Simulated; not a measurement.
## BN: the effect of functional

Crystal: BN.

```
N B
1.0
     0.00000    3.49532    2.16609
     1.25163    0.00000    2.16609
     1.25163    3.49532    0.00000
N B
1 1
Direct
  0.66665 0.66665 0.33335
  0.00005 0.00005 0.99995
```

Measurements of this composition are mostly on another form, of space group No. 194.

Alike in all runs:

* Program: an electronic-structure code
* Task: band structure
* Potentials or basis: all-electron LAPW, scalar-relativistic
* Basis error allowed: 0.001 eV/atom
* k mesh: 13 × 13 × 13
* Occupations: fermi-dirac, width 0.05 eV
* Spin: no spin polarisation

```csv
functional,cutoff,gap on the mesh (eV),pressure (GPa)
LDA,527 eV (chosen from the basis error),?,?
PBEsol,525 eV (chosen from the basis error),3.80,0.5
r2SCAN,525 eV (chosen from the basis error),4.38,-0.5
```

**Question.** What does the run with functional LDA give?

**Answer.** gap on the mesh 3.70 eV; pressure -4.1 GPa.

Caveats: the mesh misses the band edges, which the band path finds closer together.

Wall-clock times with 2 atoms in the input: LDA band structure, 76 s; PBEsol band structure, 77 s; r2SCAN band structure, 82 s. They ran on one thread of Arm Neoverse V1. The times give a sense of scale, and aren't a controlled comparison. The hosts were shared, so the times are rough. The program was a development build.
